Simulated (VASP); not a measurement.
**PtSe2: phonons with PBE+D3(BJ)**

Slab: PtSe2, a slab with vacuum.

```
CELL_PARAMETERS angstrom
3.73407 0.00000 0.00000
-1.86704 3.23380 0.00000
0.00000 0.00000 25.59300
ATOMIC_POSITIONS crystal
Se 0.66667 0.33333 0.35144
Se 0.33333 0.66667 0.45345
Se 0.66667 0.33333 0.54655
Se 0.33333 0.66667 0.64856
Pt 0.00000 0.00000 0.40306
Pt 0.00000 0.00000 0.59694
```

```json
{"Program": "VASP 6.6.1", "Task": "phonons", "Functional": "PBE", "Dispersion": "D3(BJ)", "Potentials or basis": "VASP PAW PBE potentials, release 64 (Se, Pt)", "Cutoff": "600 eV", "k mesh": "9 × 9 × 1", "Occupations": "gaussian, width 0.03 eV", "Spin": "no spin polarisation", "By perturbation theory": "no", "Further INCAR settings": "ALGO = Normal; EDIFF = 1e-08; IBRION = 6; POTIM = 0.015; NSW = 1"}
```

* Highest phonon frequency at Γ, LO-TO splitting left out: 229 cm⁻¹
* Dispersion energy per atom: -0.384 eV

Phonon frequencies in cm⁻¹ (negative: imaginary):
| q point | frequencies |
| --- | --- |
| (0.000, 0.000, 0.000) | 0 0 0 30 30 32 169 169 171 171 199 201 217 217 225 228 229 229 |

It took 36 min on 2 MPI ranks on Intel(R) Xeon(R) Platinum 8488C (Sapphire Rapids), with other jobs on the host, peak memory 0.76 GiB a rank.

Spin-orbit coupling is left out, which matters for the levels of Pt.
